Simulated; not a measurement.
**An input for RhS2**

System: RhS2, a measured crystal structure (space group Pa-3); the cell holds 12 atoms. Source: COD entry 5910087, which need not be the ambient phase.

Theory: DFT, LDA, PAW, plane waves, scalar-relativistic.

```yaml
crystal:
  lattice:
    - [5.57, 0.0, 0.0]
    - [0.0, 5.57, 0.0]
    - [0.0, 0.0, 5.57]
  atoms:
    - { symbol: Rh, position: [0.0, 0.0, 0.0], spin: 1.0 }
    - { symbol: Rh, position: [0.5, 0.0, 0.5], spin: 1.0 }
    - { symbol: Rh, position: [0.5, 0.5, 0.0], spin: 1.0 }
    - { symbol: Rh, position: [0.0, 0.5, 0.5], spin: 1.0 }
    - { symbol: S, position: [0.384, 0.384, 0.384] }
    - { symbol: S, position: [0.116, 0.616, 0.884] }
    - { symbol: S, position: [0.884, 0.116, 0.616] }
    - { symbol: S, position: [0.616, 0.884, 0.116] }
    - { symbol: S, position: [0.616, 0.616, 0.616] }
    - { symbol: S, position: [0.884, 0.384, 0.116] }
    - { symbol: S, position: [0.116, 0.884, 0.384] }
    - { symbol: S, position: [0.384, 0.116, 0.884] }
magnetization:
  spin_polarized: true
hamiltonian:
  xc: lda
  pseudopotentials: { kind: paw }
basis:
  ecutwfc: 420
kpoints:
  mp_grid: { grid: [4, 4, 4] }
scf:
  occupations: { method: fermi_dirac, width: 0.1 }
  lower_state_search: "off"
  algorithm: density_mixing
  max_iter: 80
  mixing: { algorithm: anderson, ndim: 8, beta: 3.0 }
output:
  forces: true
  stress: true
```

Only one magnetic start was run, with no search, so the state need not be the lowest.

The run was started with:
```sh
dft run input.yaml --threads 2 --pin off --max-ram 5120MiB --backend cpu --events-out ev --progress --plain --runs-dir out
```

Machine: 2 threads of Intel(R) Xeon(R) Platinum 8488C (Sapphire Rapids), with other jobs on the host.

Problem. Does the program run this input?

Solution. No, it refuses it: invalid value for `scf.mixing.beta`: must be finite and in (0, 1]; got 3

Problem. What has to change?

Solution. The setting at fault is “Anderson, β 3.0, history 8”: with the default settings (MSR1 mixing, preconditioner Kerker) the same cell converges in 16 iterations, non-magnetic, no gap on the k-mesh. Changes that cure it: β lowered to 0.75 (16 iterations).
